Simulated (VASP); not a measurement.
Input of a VASP 6.6.1 run:

INCAR

```
PREC = Accurate
ENCUT = 520
EDIFF = 1E-6
ISMEAR = -1
SIGMA = 0.05
LREAL = F
LASPH = T
NELM = 60
ALGO = Normal
ISIF = 2
LWAVE = F
LCHARG = F
LMAXMIX = 4
GGA = PE
NBANDS = 19
```

The input KPOINTS:

```
Automatic mesh
0
Gamma
  9 9 5
```

File POSCAR:

```
TiSe2
1.0
    3.5360000000      0.0000000000      0.0000000000
   -1.7680000000      3.0622658278      0.0000000000
    0.0000000000      0.0000000000      6.0040000000
Se Ti
2 1
Direct
    0.6666666667      0.3333333333      0.7448000000
    0.3333333333      0.6666666667      0.2552000000
    0.0000000000      0.0000000000      0.0000000000
```

KPOINTS_OPT

```
path GMKGALHA,LM,KH
10
line-mode
reciprocal
 0.0000000000  0.0000000000  0.0000000000  G
 0.5000000000  0.0000000000  0.0000000000  M

 0.5000000000  0.0000000000  0.0000000000  M
 0.3333333333  0.3333333333  0.0000000000  K

 0.3333333333  0.3333333333  0.0000000000  K
 0.0000000000  0.0000000000  0.0000000000  G

 0.0000000000  0.0000000000  0.0000000000  G
 0.0000000000  0.0000000000  0.5000000000  A

 0.0000000000  0.0000000000  0.5000000000  A
 0.5000000000  0.0000000000  0.5000000000  L

 0.5000000000  0.0000000000  0.5000000000  L
 0.3333333333  0.3333333333  0.5000000000  H

 0.3333333333  0.3333333333  0.5000000000  H
 0.0000000000  0.0000000000  0.5000000000  A

 0.5000000000  0.0000000000  0.5000000000  L
 0.5000000000  0.0000000000  0.0000000000  M

 0.3333333333  0.3333333333  0.0000000000  K
 0.3333333333  0.3333333333  0.5000000000  H
```

Potentials or basis: VASP PAW PBE potentials, release 54 (Se, Ti_sv).

Launch:

```console
$ cat potpaw_PBE.54/Se/POTCAR potpaw_PBE.54/Ti_sv/POTCAR > POTCAR
$ mpirun -np 1 vasp_std > vasp.out
```

(1) Estimate the band gap along the path.

(2) Estimate the pressure.

(3) Estimate the largest force.

Results:

(1) none (metal or under the smearing width).

(2) 1.5 GPa.

(3) 0.090 eV/Å.

Caveat: this functional lacks dispersion, which binds the layers, so the pressure and a relaxed spacing across them are unreliable.

Run time: the PBE band structure behind this (3 atoms in its input) took 54 s on one MPI rank of Intel Xeon 6975P-C (Granite Rapids). The host was shared with other jobs, which can slow a run.
